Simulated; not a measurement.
**SiO2: from supercell energies to defect levels (Pb on the Si site)**

Theory: DFT PBE, scalar-relativistic, plane waves, PAW. Settings: 420 eV cutoff, 2×2×2 k-mesh, shifted by half a step, Gaussian smearing of 0.01 eV, collinear spin in charge +1, -1 alone.

Host crystal, relaxed:

```xyz
12
Lattice="5.0833 0.0000 0.0000 0.0000 5.0833 0.0000 0.0000 0.0000 7.0989" Properties=species:S:1:pos:R:3 pbc="T T T"
Si    3.5891    3.5891    3.5494
Si    4.0358    1.0475    5.3242
Si    1.0475    4.0358    1.7747
Si    1.4942    1.4942    0.0000
O     4.6074    3.8574    2.3121
O     0.4758    1.2258    5.8616
O     3.8574    4.6074    4.7868
O     1.3158    3.0175    0.5374
O     1.2258    0.4758    1.2373
O     2.0658    3.7675    3.0120
O     3.0175    1.3158    6.5615
O     3.7675    2.0658    4.0869
```

The Pb on the Si site was set at (0.706, 0.706, 0.500) of the host cell, in a supercell of 48 sites (734 Å³), relaxed at fixed cell in each charge q. In charges +1, 0, -1 some atom moved by up to 1.1 Å, so the relaxed defect can differ in kind from the start: near the site, 4 O at 1.62 Å became 2 O at 2.07 Å, 2 O at 2.08 Å (charge +1); 4 O at 2.07 Å (charge 0); 2 O at 2.21 Å, 2 O at 2.22 Å (charge -1). The host's Kohn–Sham gap is 5.51 eV and its static dielectric constant 4.0 (mean). For each charge: the supercell's free energy over the neutral one with q electrons exchanged at the valence band top, F(q) − F(0) + qE_v; the image-charge term; and the term that aligns the potential far from the defect with the host's.

Spin-orbit coupling is left out, which matters for the bands and energies of heavy elements.

```
 q F(q) − F(0) + qE_v (eV) image charge (eV) alignment (eV)
+1                   -0.214              0.570           0.091
 0                    0.000              0.000           0.000
-1                    2.789              0.570          -0.353
```

Task: Add the terms and find the levels between neighbouring charges, ε(q/q′) = [A(q′) − A(q)]/(q − q′), with and without the two corrections.

Result: A(q): 0.447 eV for +1, 0.000 eV for 0, 3.006 eV for -1.
```
 level corrected (eV over E_v) uncorrected (eV)
(+1/0)                    -0.45              0.21
(0/-1)                     3.01              2.79
```

As a check, a point charge in a simple cubic cell of this volume has q²αe²/(2εL) = 0.559 q² eV (e² = 14.40 eV Å, α = 2.837, L = 9.02 Å); the shape of the real cell and the anisotropy of ε can change it somewhat. The term grows as q², so it pushes donor levels down and acceptor levels up. The program doubts the alignment for q = +1, so levels beside it are uncertain by about that term.

Task: Which of these charges is lowest with the Fermi level at the valence band top, at mid-gap and at the conduction band bottom?

Result: The line A(q) + qE_F that lies lowest gives the charge: 0 at E_F = 0.00 eV, 0 at E_F = 2.76 eV, -1 at E_F = 5.51 eV. (+1/0) falls outside this Kohn–Sham gap, so the change of charge isn't reached within it; the real gap is usually wider and may hold a localised level, while a level that comes from a carrier in the host's bands only marks the band edge and moves with it. In charge +1 the extra carrier may sit in the host's bands, sampled away from their edge; a term of -0.45 eV would put the level beside it at that edge (it also undoes corrections that don't apply to a spread carrier) and isn't included above. Charges beyond those computed could lie lower near the band edges.

Task: The neutral defect forms at 7.24 eV with atoms taken from and returned to the elements. What are the formation energies at those three Fermi levels, and what share of sites would hold the defect at 1200 K with E_F at mid-gap, if the host still stood at that temperature?

Result: E_f = E_f(0) + A(q) + qE_F = 7.24, 7.24, 4.73 eV. In the dilute limit the share is exp(−E_f/k_BT) = exp(−7.238/0.1034) = 4.0×10⁻³¹, leaving out degeneracy and vibrational entropy. Both elements stand at their elemental potentials, a limit that the host or competing compounds often put out of reach. The small cell and the narrow Kohn–Sham gap leave errors of tenths of an eV or more, which change the share by orders of magnitude.

Cost: 4 runs of about 84 core-minutes in all, on Arm Neoverse V2 (shared hosts).

Lead substitutes for silicon as an isovalent impurity that acts as a deep electron trap, with its acceptor level at 3.01 eV, near the middle of the computed gap. Pb(IV) has an empty 6s shell, which relativistic contraction pulls well below the silicon-derived conduction states. The trapped electron therefore probably enters a Pb 6s–O 2p antibonding orbital, giving a Pb(III)-like centre. The Pb–O distances support this, growing from 2.07 Å to 2.21–2.22 Å on electron capture. In the positive charge state they barely change, as expected when Pb(IV) has no valence electron left to give and the hole goes to oxygen 2p states of the host.

The formation energy of 7.24 eV reflects mainly the exchange of strong Si–O bonds for weaker Pb–O bonds, with a further cost from fitting a larger ion into the silicon site. Whether the singly negative centre is stable against disproportionation into Pb(IV) and Pb(II), whose filled 6s shell favours an off-centre lone pair, remains open.
